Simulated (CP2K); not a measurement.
Runs of CP2K 2026.2 on NiO2. The structure is monoclinic, space group C2/m (No. 12). Conventional cell: a = 4.875 Å, b = 2.814 Å, c = 4.802 Å, α = 90.00°, β = 109.55°, γ = 90.00°. Ni (site symmetry 2/m) is surrounded by 6 O at 1.92 to 1.95 Å. O (site symmetry m) is surrounded by 3 Ni at 1.92 to 1.95 Å. 

| level | potentials or basis | smearing | EPS_DEFAULT | NGRIDS | points a segment of the path (NPOINTS) | bands added on the path | CUTOFF of the grids | gap on the mesh (eV) | pressure (GPa) | moment (μB) | largest force (eV/Å) |
| --- | --- | --- | --- | --- | --- | --- | --- | --- | --- | --- | --- |
| TASK | POTENTIAL_UZH Ni GTH-SCAN-q18, O GTH-SCAN-q6; TZVP-MOLOPT-SR-GTH, TZVP-MOLOPT-SCAN-GTH basis | fermi-dirac 0.05 eV | 1.0E-9 | 4 | 10 | 4 | 850 Ry | 1.17 | (a) | 0.00 | 2.10 |
| r2SCAN | POTENTIAL_UZH Ni GTH-SCAN-q18, O GTH-SCAN-q6; TZVP-MOLOPT-SR-GTH, TZVP-MOLOPT-SCAN-GTH basis | fermi-dirac 0.05 eV | 1.0E-10 | 4 | 6 | 2 | 850 Ry | 1.13 | -18.4 | 0.00 | 2.16 |
| LDA | GTH_POTENTIALS Ni GTH-PADE-q18, O GTH-PADE-q6; TZVP-MOLOPT-SR-GTH, TZVP-MOLOPT-PBE-GTH basis | fermi-dirac 0.05 eV | 1.0E-9 | 5 | 6 | 6 | 600 Ry | 0.61 | -23.6 | 0.00 | 2.29 |
| LDA | GTH_POTENTIALS Ni GTH-PADE-q18, O GTH-PADE-q6; TZVP-MOLOPT-SR-GTH, TZVP-MOLOPT-PBE-GTH basis | fermi-dirac 0.1 eV | 1.0E-9 | 5 | 10 | 2 | 600 Ry | 0.61 | -23.6 | 0.00 | 2.29 |
| r2SCAN | POTENTIAL_UZH Ni GTH-SCAN-q18, O GTH-SCAN-q6; TZVP-MOLOPT-SR-GTH, TZVP-MOLOPT-SCAN-GTH basis | fermi-dirac 0.1 eV | 1.0E-9 | 5 | 10 | 4 | 850 Ry | 1.13 | -18.4 | 0.00 | 2.16 |

Alike in all rows: task band structure; spin collinear, ferromagnetic start; cell as given; k mesh 11 × 11 × 6.

**Question.** Fill in the values left out.

**Answer.** (a) -9.4.

Caveats: the basis of atomic orbitals isn't converged, which shifts pressures, moduli and gaps; so large a pressure means that the cell lies far from this level's equilibrium, or that cutoff or potentials fall short (some runs); forces of over 1 eV/Å show positions far from the minimum, so gaps and moduli don't describe the material at rest (some runs); the potentials were made for another functional, which shifts forces and pressure (some runs).

A k mesh can miss the band edges.

Not every run made on this cell is shown here.

Wall times with 3 atoms in the input: LDA band structure (2 runs), 1.7 to 2.8 min each; TASK band structure, 4.4 min; r2SCAN band structure (2 runs), 3.5 to 5.6 min each. They ran on one thread of various AMD EPYC and Arm Neoverse processors. Launch command: `OMP_NUM_THREADS=1 cp2k.psmp -i nio2_bands.inp -o nio2_bands.out`. Each time covers all that its run computed. The hosts were shared with other jobs.
